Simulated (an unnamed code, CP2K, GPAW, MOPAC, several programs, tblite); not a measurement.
## What each method gives for SrMg₂Sb₂ (P-3m1)

A 5-atom cell of SrMg₂Sb₂ started from a crystallographic database, relaxed with r2SCAN in the unnamed code, was computed with several methods. Space group P-3m1 (No. 164), trigonal; conventional cell a = 4.724 Å, c = 7.862 Å, 30.39 Å³ an atom. Sr is surrounded by 6 Sb at 3.40 Å; Mg is surrounded by 4 Sb at 2.87–2.90 Å; Sb is surrounded by 4 Mg at 2.87–2.90 Å and 3 Sr at 3.40 Å. No spin polarisation and no zero-point or thermal motion.

```
Sr Mg Sb
1.0
     4.72402    0.00000    0.00000
    -2.36201    4.09112    0.00000
     0.00000    0.00000    7.86169
Sr Mg Sb
1 2 2
Direct
  0.00000 0.00000 0.00000
  0.33333 0.66667 0.62741
  0.66667 0.33333 0.37259
  0.33333 0.66667 0.25808
  0.66667 0.33333 0.74192
```

Gaps and times are for a single point on this cell; volume and bulk modulus come from each method's own relaxation or energy curve at fixed shape, which is too stiff where a cell has free coordinates or axes. Times are rough, from shared hosts (Arm Neoverse V2), and each method has its own mesh and cell size. A double dagger marks a value from a curve with shape and coordinates held. PM7 (MOPAC) and GFN1-xTB (tblite) and PM6 (MOPAC): levels, charges or heat of formation failed a check of plausibility, so no values are given. PM6 (MOPAC), PM7 (MOPAC), GFN1-xTB (tblite), GFN2-xTB (tblite) treat a cluster of cells at its zone centre, which samples few k points: where these miss a band edge, the gap comes out too large for that reason alone. Gaps from k meshes are read at a limited set of points (mesh, symmetry points, PBE's band edges), so each method's own least gap may be somewhat smaller. xTB and the PM methods were fitted mostly to molecules, and can miss a solid's gap by electronvolts. Minimal bases can be far off for gaps. GLLB-SC's gap includes the derivative discontinuity. d marks a direct gap, i an indirect one (no mark: not told apart), a dash a value that wasn't computed or didn't pass its checks.

| method | kind | gap (eV) | own volume (Å³/atom) | bulk modulus (GPa) | atoms computed | processor time |
| --- | --- | --- | --- | --- | --- | --- |
| PM7 (MOPAC) | semi-empirical | – | – | – | 20 | |
| GFN1-xTB (tblite) | tight binding | – | – | – | 20 | |
| light PBE (260 eV and a coarse mesh) | light plane-wave | 0.95 i | – | – | 5 | 2 s |
| GFN2-xTB (tblite) | tight binding | 4.32 | – | – | 20 | |
| PBE | semilocal | 0.99 i | 30.75 | 39‡ | 5 | 9.8 s |
| PM6 (MOPAC) | semi-empirical | – | – | – | 20 | |
| PBE/SZV (CP2K) | small basis | 0.31 i | – | – | 5 | |
| r2SCAN | semilocal | 1.36 i | 30.39 | 43‡ | 5 | 19 s |
| PBE/DZVP (CP2K) | small basis | 1.13 i | – | – | 5 | |
| GLLB-SC (GPAW) | model potential | 2.09 | – | – | 5 | |

Against r2SCAN (1.36 eV) and with closed or daggered gaps left aside, the nearest gap at the points sampled is that of PBE/DZVP (CP2K) (-0.23 eV) and the farthest that of GFN2-xTB (tblite) (+2.96 eV). r2SCAN is only a yardstick of convenience: semilocal gaps usually lie below measured ones, which GLLB-SC and hybrids aim to mend.

No spin-orbit coupling is included; it can move band edges with weight on the heavy atoms by tenths of an eV.
